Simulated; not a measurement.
## KIO₃: ¹⁷O NMR of the central transition

Cell: a Materials Project structure (computed, not necessarily an observed phase), atoms as given.

```xyz
40
Lattice="6.2726 3.6215 5.1659 -6.2726 3.6215 5.1659 0.0000 -7.2429 5.1659" Properties=species:S:1:pos:R:3 pbc="T T T"
K    -3.1228    2.0157   10.0387
K     3.3071    1.6966   10.0387
K    -0.1843   -3.7123   10.0387
K     3.1352   -1.6109   12.6245
K    -2.9627   -1.9097   12.6245
K    -0.1725    3.5206   12.6245
K     0.0000    0.0000    7.4580
K     0.0000    0.0000   15.2090
I     0.0000    0.0000    3.5316
I     0.0000    0.0000   11.2617
I    -3.1893    1.7153    6.1478
I     3.0801    1.9044    6.1478
I     0.1092   -3.6197    6.1478
I    -3.2093   -1.7113    8.7196
I     0.1226    3.6350    8.7196
I     3.0867   -1.9237    8.7196
O    -4.7221    0.9398    5.5671
O     3.1750    3.6196    5.5671
O     1.5472   -4.5594    5.5671
O    -3.1753    0.0093    8.1483
O     1.5957    2.7452    8.1483
O     1.5796   -2.7545    8.1483
O    -3.1194    3.1195    4.9912
O     4.2613    1.1418    4.9912
O    -1.1418   -4.2612    4.9912
O    -2.0039   -2.4354    7.5643
O    -1.1071    2.9531    7.5643
O     3.1111   -0.5178    7.5643
O    -1.9564    0.6409    5.3567
O     1.5332    1.3739    5.3567
O     0.4232   -2.0148    5.3567
O    -4.7372   -2.2832    7.9216
O     0.3913    5.2442    7.9216
O     4.3459   -2.9609    7.9216
O    -0.4002    1.5481   10.4023
O     1.5408   -0.4275   10.4023
O    -1.1406   -1.1206   10.4023
O    -0.4269    1.5424    2.6756
O     1.5491   -0.4015    2.6756
O    -1.1223   -1.1408    2.6756
```

Atom numbers follow the list; atoms alike are taken as one site, whose name carries the number of the first.

Computed with an electronic-structure code: DFT, r2SCAN, plane waves and PAW, scalar-relativistic, 500 eV cutoff, Γ-centred 3×3×3 k-points, Fermi–Dirac smearing 0.02 eV.

¹⁷O has I = 5/2 and Q = -25.58 mb (Pyykkö 2018); at 7.05 T its Larmor frequency is ν₀ = 40.7 MHz. Only the quadrupole interaction is simulated: positions count from each site's isotropic chemical shift, and shift anisotropy, dipolar and J coupling are left out.

Problem. Simulate the second-order pattern (static powder, Gaussian broadening 2 kHz) of site O20 (1 I at 1.81 Å; also 1 I at 2.63 Å, 3 K at 2.76–3.34 Å).

Solution. The calculation gives C_Q = -8.78 MHz and η = 0.06, so ν_Q = 1.32 MHz and the centre of gravity lies at -280 ppm (-11.4 kHz).

```csv
offset (kHz),height
-43.92,0
-41.67,5
-39.41,54
-37.16,95
-34.90,100
-32.65,69
-30.39,57
-28.14,50
-25.88,46
-23.63,43
-21.37,40
-19.12,39
-16.86,37
-14.60,36
-12.35,35
-10.09,35
-7.84,35
-5.58,34
-3.33,34
-1.07,34
1.18,28
3.44,28
5.69,29
7.95,31
10.20,33
12.46,37
14.71,42
16.97,52
19.23,82
21.48,73
23.74,6
25.99,0
```

At O20 V_zz points along its bond to I (within 4°).

Without spin–orbit coupling the gradients at and beside I can be off by some per cent, at some sites by more.

Run time: the run behind this (40 atoms in its input) took 8.7 min on one thread of Arm Neoverse V2. The command was `dft run input.yaml --threads 1 --pin off --max-ram 3072MiB --backend cpu --events-out ev --progress --plain --runs-dir out`. The host was shared with other jobs. The program was a development build.
